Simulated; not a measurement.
Formation energy of LaIrGe₃

Method: r²SCAN, scalar-relativistic; no spin polarisation; PAW, 500 eV, Γ-centred 10×10×10 mesh, 0.05 eV Gaussian smearing; PAW files: the program's generated set soft_2.

The chain of runs began from a structure of the Materials Project database, expanded in volume; all values here are this work's own. Such entries can be computed or ordered models and not known phases.

The structure is tetragonal, space group I4mm (No. 107). Conventional cell: a = 4.452 Å, b = 4.452 Å, c = 10.083 Å, α = 90.00°, β = 90.00°, γ = 90.00°. Ge (site symmetry 2mm) is surrounded by 2 Ir at 2.46 Å and 2 Ge at 2.74 Å. Ge (site symmetry 4mm) has 1 Ir at 2.41 Å and 4 Ge at 2.74 Å as nearest neighbours. Ir (site symmetry 4mm) has 5 Ge at 2.41 to 2.46 Å as nearest neighbours. Around La (site symmetry 4mm) lie 12 Ge at 3.25 to 3.46 Å and 5 Ir at 3.43 to 3.54 Å. (Neighbours are counted to 15 % beyond the shortest distance.)

The elements were computed in their standard states with the same datasets, cutoff and functional. Absolute energies hang on the potentials; compare differences alone.

Energy of the relaxed cell (5 atoms, smearing extrapolated to zero): -31125.990 eV. Elements, in eV/atom: Ge -4302.907, Ir -11948.725, La -6264.678.

What is the formation energy?

[-31125.990 − (3 × -4302.907 + 1 × -11948.725 + 1 × -6264.678)] / 5 = -0.77 eV/atom, or -75 kJ per mole of atoms.

The value is for 0 K, without zero-point energy. A negative value shows stability against the elements alone, not against other compounds or structures.

Scalar-relativistic only: spin–orbit splittings of the heavy atoms' levels are missing.

Run time: the r2SCAN single point behind this (5 atoms in its input) took 2.1 min of wall time on 4 threads of Arm Neoverse V2, with a peak memory of 1.7 GiB. The command was `dft run input.yaml --threads 4 --pin off --max-ram 7168MiB --backend cpu --events-out ev --progress --plain --runs-dir out`. The host was shared, and the program was a development build.
